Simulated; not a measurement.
The cell is a 6-atom cell of TaAlO₄ (Cmmm) from a materials database; cell and atoms were relaxed with r2SCAN. It is orthorhombic, Cmmm (No. 65); conventional cell a = 6.380 Å, b = 6.496 Å, c = 2.987 Å, 10.32 Å³ an atom. Ta is surrounded by 6 O at 1.97–1.99 Å; Al is surrounded by 6 O at 1.93–1.94 Å; O is surrounded by 2 Al at 1.93 Å and 1 Ta at 1.97 Å; O is surrounded by 1 Al at 1.94 Å and 2 Ta at 1.99 Å.

```cif
data_structure
_symmetry_space_group_name_H-M 'P 1'
_symmetry_Int_Tables_number 1
_cell_length_a 4.5524
_cell_length_b 4.5524
_cell_length_c 2.9871
_cell_angle_alpha 90.000
_cell_angle_beta 90.000
_cell_angle_gamma 91.035
_cell_volume 61.90
loop_
_atom_site_label
_atom_site_type_symbol
_atom_site_fract_x
_atom_site_fract_y
_atom_site_fract_z
_atom_site_occupancy
Ta1 Ta 0.00000 0.00000 0.00000 1
Al1 Al 0.50000 0.50000 0.50000 1
O1 O 0.69173 0.69173 0.00000 1
O2 O 0.79864 0.20136 0.50000 1
O3 O 0.20136 0.79864 0.50000 1
O4 O 0.30827 0.30827 0.00000 1
```

3 runs of a PAW code on this cell differ in the functional (and in the settings that go with it). Levels are in eV from each run's valence top; v1 is the last filled band, c1 the first empty one.

Run A, mean stress -4.8 GPa (compression positive):
```
point     v5     v3     v1    c1    c2    c3
    Γ  -2.18  -0.53   0.00  4.59  7.03  7.81
    Y  -2.31  -1.48  -1.05  4.95  7.11  8.19
   C₀  -2.30  -1.49  -1.05  4.95  7.11  8.19
```

Run B, mean stress -0.1 GPa (compression positive):
```
point     v5     v3     v1    c1    c2    c3
    Γ  -2.16  -0.53   0.00  3.95  6.39  7.18
    Y  -2.29  -1.46  -1.03  4.32  6.47  7.56
   C₀  -2.29  -1.46  -1.04  4.32  6.47  7.56
```

Run C, mean stress 0.0 GPa (compression positive):
```
point     v5     v3     v1    c1    c2    c3
    Γ  -2.15  -0.55   0.00  2.41  4.71  5.45
    Y  -2.28  -1.44  -1.01  2.74  4.79  5.81
   C₀  -2.27  -1.44  -1.01  2.74  4.79  5.81
```

Task: Match the runs to r2SCAN, DDH-PBE0, r2SCAN0.

Result: A is r2SCAN0, B is DDH-PBE0, C is r2SCAN. In order of the gap: r2SCAN 2.41, DDH-PBE0 3.95, r2SCAN0 4.59 eV.

No spin polarisation and no zero-point or thermal motion.

Spin-orbit coupling is left out, which matters wherever the heavy atoms make up the band edges.

The stress of a hybrid is loosely converged in these runs.

The meshes of the hybrids are coarse, so their gaps aren't converged to the digits shown.

Cost: 7 timed runs behind this (inputs of 6 atoms) took 2.6 to 70 s of wall time each (median 21 s), on 4 threads of Arm Neoverse V2. Among them: PBE band structure, 2.6 s; r2SCAN single point, 4.7 s; PBE relaxation, 11 s; r2SCAN relaxation, 21 s; r2SCAN0 single point, 64 s. Launch command: `dft run input.yaml --threads 4 --pin off --max-ram 5529MiB --backend cpu --events-out ev --progress --plain --runs-dir out`. Each time covers all that its run computed. The hosts were shared with other jobs. The program was a development build.
